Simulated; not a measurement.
# Two inputs for Na₃AgO₂

Cell: an entry of the Crystallography Open Database (COD).

Space group Ibam (No. 72); a = 5.4630, b = 10.9260, c = 5.9260 Å.

```
site  Wyckoff  site symmetry       x       y       z
 Na1       4b            222  0.5000  0.0000  0.2500
 Na3       8g            .2.  0.0000  0.2405  0.2500
  Ag       4c          ..2/m  0.0000  0.0000  0.0000
   O       8j            ..m  0.2735  0.1344  0.0000
```

One atom of each set is listed; the run and its k-mesh use a cell of 12 atoms with edges of 6.79, 6.79, 6.79 Å.

Reference run. Method: Kohn–Sham DFT, PBE, plane waves and PAW, scalar-relativistic, 420 eV cutoff, Γ-centred 6×6×6 k-points, Fermi–Dirac smearing 0.02 eV.

Problem. The input is changed as follows: `basis.ecutrho_ratio`: not typed → 9; `kpoints.mp_grid.grid`: [6, 6, 6] → [8, 8, 8]. What happens to V_zz (10²¹ V/m²) and η?

Solution. 

| site | V_zz reference | η reference | V_zz changed | η changed |
| --- | --- | --- | --- | --- |
| Na1 | 0.20 | 0.52 | 0.20 | 0.56 |
| Na3 | 0.45 | 0.80 | 0.45 | 0.81 |
| Ag | -17.92 | 0.67 | -17.92 | 0.67 |
| O | 7.38 | 0.08 | 7.38 | 0.08 |

No V_zz moves by more than 0.01. SCF iterations: 7 and 7.

On the reference run: Without spin–orbit coupling (the program notes it for Ag) the gradients can shift by some per cent, and by up to a factor of two, as the program warns.

Timing: of two timed runs behind this (inputs of 12 atoms), the shorter took 42 s of wall time and the longer 74 s, on one thread of Arm Neoverse V1. Launch command: `dft run input.yaml --threads 1 --pin off --max-ram 3072MiB --backend cpu --events-out ev --progress --plain --runs-dir out`. The hosts were shared, and the program was a development build.
